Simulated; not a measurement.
**B4C, one structure, two calculations**

Cell: a computed structure from the Materials Project (it need not be an observed phase), its atoms then relaxed with PBE in this cell.

Space group R-3m:H (No. 166); a = 5.6335, c = 12.0774 Å, γ = 120.00°.

```
site  Wyckoff  site symmetry       x       y       z
  B1      18h             .m  0.6682  0.8341  0.6405
  B7      18h             .m  0.7842  0.8921  0.8861
 C13       6c             3m  0.0000  0.0000  0.6103
 C15       3b            -3m  0.0000  0.0000  0.5000
```

One atom of each set is listed; the run and its k-mesh use a cell of 15 atoms with edges of 5.18, 5.18, 5.18 Å.

First run. All values are calculated (DFT, PBE, plane waves and PAW, scalar-relativistic, 420 eV cutoff, Γ-centred 7×7×7 k-points, Fermi–Dirac smearing 0.05 eV), not measured.

```
site  V_zz (10²¹ V/m²)     η
  B1              0.56  0.05
  B7             -1.26  0.08
 C13             -0.18  0.00
 C15             -7.94  0.00
```

Second run. The same atoms and settings, except that the functional is r2SCAN and the cutoff is 500 eV.

Q: What does the second run give?

A: 

```json
{"site": "B1", "V_zz": "0.57", "η": "0.06", "change of V_zz": "+0.01"}
{"site": "B7", "V_zz": "-1.28", "η": "0.09", "change of V_zz": "-0.02"}
{"site": "C13", "V_zz": "-0.026", "η": "0.00", "change of V_zz": "+0.15"}
{"site": "C15", "V_zz": "-8.41", "η": "0.00", "change of V_zz": "-0.47"}
```

The largest change of V_zz is on C15, from -7.94 to -8.41. In per cent, |V_zz| changes by +1 to +2 on B, +6 on C (all sites that start above 0.5).

For the second run: The largest force is 0.4 eV/Å, so the atoms aren't at the calculated equilibrium and relaxing them would move these values.

Of two timed runs behind this (inputs of 15 atoms), the shorter took 37 s of wall time and the longer 38 s, on one thread of Arm Neoverse V1. Launch command: `dft run input.yaml --threads 1 --pin off --max-ram 2560MiB --backend cpu --events-out ev --progress --plain --runs-dir out`. The hosts were shared, so the times are rough. The program was a development build.
